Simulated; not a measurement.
# Calculated gradients around a point defect for Si3N4 with Se replacing N

Defect: Se replacing N, cell charge +1, 56 atoms; a supercell of Si3N4 (space group P31c) built from a Materials Project structure (computed, not necessarily an observed phase), with the ions relaxed around the defect (PBE).

```cif
data_structure
_symmetry_space_group_name_H-M 'P 1'
_symmetry_Int_Tables_number 1
_cell_length_a 7.7522
_cell_length_b 7.7522
_cell_length_c 11.2377
_cell_angle_alpha 90.000
_cell_angle_beta 90.000
_cell_angle_gamma 120.000
_cell_volume 584.88
loop_
_atom_site_label
_atom_site_type_symbol
_atom_site_fract_x
_atom_site_fract_y
_atom_site_fract_z
_atom_site_occupancy
Si1 Si 0.07995 0.57039 0.09595 1
Si2 Si 0.07432 0.56958 0.60288 1
Si3 Si 0.48938 0.91578 0.09757 1
Si4 Si 0.48042 0.91141 0.60093 1
Si5 Si 0.90002 0.15483 0.51397 1
Si6 Si 0.91145 0.16500 0.99171 1
Si7 Si 0.56674 0.07369 0.34867 1
Si8 Si 0.56874 0.08142 0.84775 1
Si9 Si 0.09943 0.24425 0.22209 1
Si10 Si 0.08626 0.25403 0.74983 1
Si11 Si 0.17166 0.91747 0.24096 1
Si12 Si 0.16474 0.91463 0.74584 1
Si13 Si 0.43658 0.51431 0.09131 1
Si14 Si 0.42623 0.50846 0.59911 1
Si15 Si 0.74779 0.82929 0.24175 1
Si16 Si 0.74348 0.83273 0.74640 1
Si17 Si 0.89388 0.52208 0.34465 1
Si18 Si 0.91627 0.48710 0.84811 1
Si19 Si 0.50805 0.41708 0.34453 1
Si20 Si 0.51339 0.42853 0.84542 1
Si21 Si 0.82752 0.74859 0.49932 1
Si22 Si 0.83568 0.74822 0.99232 1
Si23 Si 0.25127 0.08261 0.49524 1
Si24 Si 0.25668 0.08697 0.99305 1
N25 N 0.35655 0.37650 0.22197 1
N26 N 0.34264 0.38475 0.73347 1
N27 N 0.03387 0.66376 0.22636 1
N28 N 0.04041 0.65774 0.73648 1
N29 N 0.39422 0.34205 0.48421 1
N30 N 0.39009 0.34422 0.98014 1
N31 N 0.60939 0.94810 0.23611 1
N32 N 0.60830 0.95420 0.73462 1
N33 N 0.99668 0.99960 0.49844 1
N34 N 0.00303 0.00201 0.99517 1
Se35 Se 0.08912 0.39395 0.38328 1
N36 N 0.00097 0.32020 0.87100 1
N37 N 0.99997 0.99723 0.24374 1
N38 N 0.99704 0.00032 0.74657 1
N39 N 0.66402 0.32288 0.31767 1
N40 N 0.66687 0.33168 0.81744 1
N41 N 0.68409 0.68739 0.11445 1
N42 N 0.67435 0.68578 0.61885 1
N43 N 0.64938 0.03626 0.48542 1
N44 N 0.65466 0.04167 0.98314 1
N45 N 0.94862 0.61638 0.48989 1
N46 N 0.95465 0.61074 0.98285 1
N47 N 0.33183 0.66416 0.07173 1
N48 N 0.32556 0.66082 0.57396 1
N49 N 0.99727 0.31696 0.11433 1
N50 N 0.98825 0.31649 0.63018 1
N51 N 0.31559 0.99851 0.36791 1
N52 N 0.31783 0.00058 0.86772 1
N53 N 0.69725 0.66962 0.36245 1
N54 N 0.68282 0.68037 0.86772 1
N55 N 0.32242 0.00144 0.11691 1
N56 N 0.31233 0.99521 0.61872 1
```

Sites (sets of like atoms) are named by element and the number of their first atom in this list.

The defect sits at fractional position (0.0891, 0.3939, 0.3833).

The numbers come from a DFT calculation (PBE, plane waves and PAW, scalar-relativistic, 420 eV cutoff, Γ-centred 3×3×2 k-points, Fermi–Dirac smearing 0.01 eV, cell charge +1).

Conventions: |V_zz| ≥ |V_yy| ≥ |V_xx|, η = (V_xx − V_yy)/V_zz, C_Q = eQV_zz/h.

Moments used: Q(14N) = 20.44 mb. A dash for C_Q marks nuclei without such a moment.

The last gradient column comes from a run on the pure host: its own cell of 28 atoms at the same lattice, PBE, 4×4×5 k-points, ions relaxed with PBE. Small differences can come from the two k-meshes. Its pressure is 5 GPa.

**Question.** List the sites by distance from the defect with their parameters.

**Answer.** The run is not spin-polarised.

```json
{"site": "Se", "atoms alike": "1", "distance (Å)": "0.00", "to the next image (Å)": "7.75", "V_zz (10²¹ V/m²)": "-12.26", "η": "0.72", "C_Q (MHz)": "–", "V_zz (η) in the pure host": "N -4.36 (0.11)"}
{"site": "Si9", "atoms alike": "1", "distance (Å)": "2.17", "to the next image (Å)": "6.80", "V_zz (10²¹ V/m²)": "3.80", "η": "0.47", "C_Q (MHz)": "–", "V_zz (η) in the pure host": "0.88 (0.72)"}
{"site": "Si17", "atoms alike": "1", "distance (Å)": "2.23", "to the next image (Å)": "5.82", "V_zz (10²¹ V/m²)": "6.22", "η": "0.25", "C_Q (MHz)": "–", "V_zz (η) in the pure host": "1.57 (0.95)"}
{"site": "Si5", "atoms alike": "1", "distance (Å)": "2.24", "to the next image (Å)": "6.28", "V_zz (10²¹ V/m²)": "5.18", "η": "0.23", "C_Q (MHz)": "–", "V_zz (η) in the pure host": "0.88 (0.72)"}
{"site": "N45", "atoms alike": "1", "distance (Å)": "2.73", "to the next image (Å)": "5.69", "V_zz (10²¹ V/m²)": "-3.82", "η": "0.70", "C_Q (MHz)": "-1.89", "V_zz (η) in the pure host": "-4.52 (0.12)"}
{"site": "N25", "atoms alike": "1", "distance (Å)": "2.81", "to the next image (Å)": "5.90", "V_zz (10²¹ V/m²)": "-5.03", "η": "0.44", "C_Q (MHz)": "-2.49", "V_zz (η) in the pure host": "-4.52 (0.12)"}
{"site": "N29", "atoms alike": "1", "distance (Å)": "2.83", "to the next image (Å)": "5.32", "V_zz (10²¹ V/m²)": "-4.71", "η": "0.17", "C_Q (MHz)": "-2.33", "V_zz (η) in the pure host": "-4.52 (0.12)"}
{"site": "Si2", "atoms alike": "1", "distance (Å)": "2.85", "to the next image (Å)": "6.80", "V_zz (10²¹ V/m²)": "1.89", "η": "0.47", "C_Q (MHz)": "–", "V_zz (η) in the pure host": "1.57 (0.95)"}
{"site": "N50", "atoms alike": "1", "distance (Å)": "2.86", "to the next image (Å)": "7.59", "V_zz (10²¹ V/m²)": "-4.39", "η": "0.20", "C_Q (MHz)": "-2.17", "V_zz (η) in the pure host": "-4.36 (0.11)"}
{"site": "N48", "atoms alike": "1", "distance (Å)": "2.91", "to the next image (Å)": "6.19", "V_zz (10²¹ V/m²)": "-4.09", "η": "0.01", "C_Q (MHz)": "-2.02", "V_zz (η) in the pure host": "-3.78 (0.00)"}
{"site": "N27", "atoms alike": "1", "distance (Å)": "2.93", "to the next image (Å)": "5.74", "V_zz (10²¹ V/m²)": "-4.86", "η": "0.35", "C_Q (MHz)": "-2.40", "V_zz (η) in the pure host": "-4.52 (0.12)"}
{"site": "N33", "atoms alike": "1", "distance (Å)": "3.06", "to the next image (Å)": "5.25", "V_zz (10²¹ V/m²)": "-5.25", "η": "0.18", "C_Q (MHz)": "-2.59", "V_zz (η) in the pure host": "-5.48 (0.00)"}
{"site": "Si8", "atoms alike": "1", "distance (Å)": "6.29", "to the next image (Å)": "6.97", "V_zz (10²¹ V/m²)": "1.53", "η": "0.99", "C_Q (MHz)": "–", "V_zz (η) in the pure host": "1.57 (0.95)"}
{"site": "N52", "atoms alike": "1", "distance (Å)": "6.82", "to the next image (Å)": "6.89", "V_zz (10²¹ V/m²)": "-4.28", "η": "0.07", "C_Q (MHz)": "-2.12", "V_zz (η) in the pure host": "-4.36 (0.11)"}
```

The nearest sites are listed, then the nearest (where missing) and the farthest of each element: 14 of 56 sites, with |V_zz| up to 5.27 on the others.

Against the pure host, among the host's own atoms, the gradient tensor moves most on Si17 at 2.23 Å, by 4.82 along its most changed direction (V_zz from 1.57 to 6.22); on N52, the farthest listed (6.82 Å), it moves by 0.19. On Si9 the largest value lies along another axis than in the host, so the two V_zz can't be compared directly.

The impurity has 3 Si at 2.17–2.24 Å; also 1 Si at 2.85 Å. It stands 0.7 Å off the host's site.

The defect repeats with the cell of 56 atoms, so it feels its images. Si8 and N52 lie about as near to a second image as to the first, so V_zz and η there (zeros too) aren't those beside a lone defect. A uniform background compensates the cell's charge. The cell keeps the host's lattice, and with the defect in it the PBE pressure is 12 GPa (in a charged cell this depends on the convention for the mean potential). Where η is near 1 the sign of V_zz means little.

The relaxation (9 steps) took 9.9 min of wall time (9.9 min of CPU time) and 1.7 GiB at its peak, on 1 thread of AMD EPYC 9R14 (Zen 4) (x86_64; 2 cores open to the job, memory cap 3.0 GiB, no GPU), a shared host with a load of 0.3 a core.
